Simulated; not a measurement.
NbP2: enthalpy against pressure

NbP2, C2/m, a = 8.818 Å, b = 3.240 Å, c = 7.495 Å, β = 118.9°. The structure is a Materials Project entry; whether it is the stable form wasn't checked. The program: PBEsol, PAW, 420 eV, Γ-centred 12×12×6 mesh on 6 atoms, Gaussian smearing 0.10 eV; no spin polarisation. Cell and atoms are relaxed at each pressure, and no other structure is tried, so the rows at high pressure may lie past a change of phase. y is the enthalpy over the state at zero pressure; there V0 = 15.619 Å³/atom. The pressures are the targets, met within 0.03 GPa.

| P (GPa) | y (eV/atom) |
| --- | --- |
| -2.0 | -0.1962 |
| 0.0 | 0.0000 |
| 2.0 | 0.1938 |
| 5.0 | 0.4804 |
| 10.0 | 0.9478 |
| 20.0 | ? |
| 40.0 | 3.5485 |

Question: Fit y = c1 P + c2 P² + c3 P³ to the other rows, say what c1 and c2 mean, and predict the missing value.

Answer: Least squares on the rows shown. y = 0.097486 P − 0.00028799 P² + 1.7161×10⁻⁶ P³. Since dH/dP = V, c1 is V0: 0.097486 eV/GPa × 160.2 = 15.617 Å³ against 15.619; c2 = −V0/(2B0) gives B0 = 169 GPa, where a Birch–Murnaghan fit to the volumes of the same runs (not shown) gives 164 GPa. At P = 20.0 the fit asked for gives 1.8483 eV/atom. The run gave 1.8498 eV/atom, so the fit is 0.0015 eV/atom too low, 0.04 % of the span of the series, against an rms of 0.00004 eV/atom on the fitted rows. With a term in P⁴ added, a fit to the same known rows predicts 1.8497 eV/atom, so most of the miss is curvature that the known rows already hold.

Cost: 7 of the runs behind this (inputs of 6 atoms) took 48 to 90 s of wall time each (median 67 s), on one thread of AMD EPYC 9R45 (Zen 5). Of these: PBEsol cell relaxation, 90 s. Launch command: `dft run input.yaml --threads 1 --pin off --max-ram 2560MiB --backend cpu --events-out ev --progress --plain --runs-dir out`. The hosts were shared with other jobs. The program was a development build.
